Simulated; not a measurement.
Input and command of a plane-wave DFT calculation:

```yaml
crystal:
  lattice:
    - [2.8105916767, 0.0, 0.0]
    - [-1.4052958384, 2.4340437917, 0.0]
    - [0.0, 0.0, 4.4267505544]
  atoms:
    - { symbol: Ru, position: [0.3333333333, 0.6666666667, 0.25] }
    - { symbol: Ru, position: [0.6666666667, 0.3333333333, 0.75] }
basis:
  ecutwfc: 420
kpoints:
  mp_grid: { grid: [18, 18, 10] }
hamiltonian:
  xc: pbe
scf:
  occupations: { method: gaussian, width: 0.1 }
output:
  forces: true
  stress: true
  eigenvalues: true
relax:
  adjacent_minimum: "off"
  f_tol: 0.01
  max_steps: 30
  cell: { stress_tol: 0.1, fix: [volume] }
```

```bash
dft run input.yaml --threads 1 --pin off --max-ram 2560MiB --backend cpu --events-out ev --progress --plain --runs-dir out
```

Processor: Intel(R) Xeon(R) Platinum 8259CL CPU @ 2.50GHz (Skylake/Cascade Lake), 1 thread, on a host shared with other jobs.

Question: How long does it run, and how much memory does it take?

Answer: About 28 s on 1 thread of Intel(R) Xeon(R) Platinum 8259CL CPU @ 2.50GHz (Skylake/Cascade Lake) (shared host), peak memory 0.47 GiB. It solves 20 bands at 222 k points (the mesh reduced by the symmetry that the task leaves, which can be less than the crystal's) with about 591 plane waves, in 25 SCF iterations over 4 ionic steps.
